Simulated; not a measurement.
# LaN: frozen-core PAW against all-electron methods

```
La N
1.0
     0.00000    2.65030    2.65030
     2.65030    0.00000    2.65030
     2.65030    2.65030    0.00000
La N
1 1
Direct
  0.00000 0.00000 0.00000
  0.50000 0.50000 0.50000
```

Atom numbers follow the list: La1, N2.

Structure from Materials Project entry mp-256 (possibly hypothetical), not relaxed further.

Spin–orbit coupling is left out, though it moves levels of the heavy atoms by tenths of an eV or more.

All numbers are computed: DFT, PBE, PAW with the program's default frozen-core files, scalar-relativistic; DFT, PBE, all-electron LAPW, scalar-relativistic.

For PAW: a Γ-centred 12×12×12 k mesh, Fermi–Dirac smearing of 0.05 eV, cutoff 420 eV, no spin polarisation. LAPW targets a basis error of 0.5 meV/atom. The runs share mesh, smearing and spin set-up. Plane-wave (PAW) pressures include the program's estimate of the Pulay term.

Stress and pressure are positive in compression.

Levels count from the Fermi level.

```
                      quantity     PAW    LAPW
                pressure (GPa)       ?       ?
highest filled level at L (eV)  -2.088  -2.088
  lowest empty level at L (eV)   3.219   3.226
highest filled level at Γ (eV)  -0.487  -0.486
  lowest empty level at Γ (eV)   2.743   2.741
highest filled level at U (eV)  -0.314  -0.314
  lowest empty level at U (eV)   1.590   1.590
```

Problem. What belongs in the row "pressure (GPa)", column "LAPW"?

Solution. 0.72.

Problem. Fill in "PAW" for the row "pressure (GPa)".

Solution. 0.67.

Run times: of two timed runs behind this (inputs of 2 atoms), the shorter needed 4.6 s of wall time and the longer 17 s, on one thread (processor not recorded). The program was a development build.
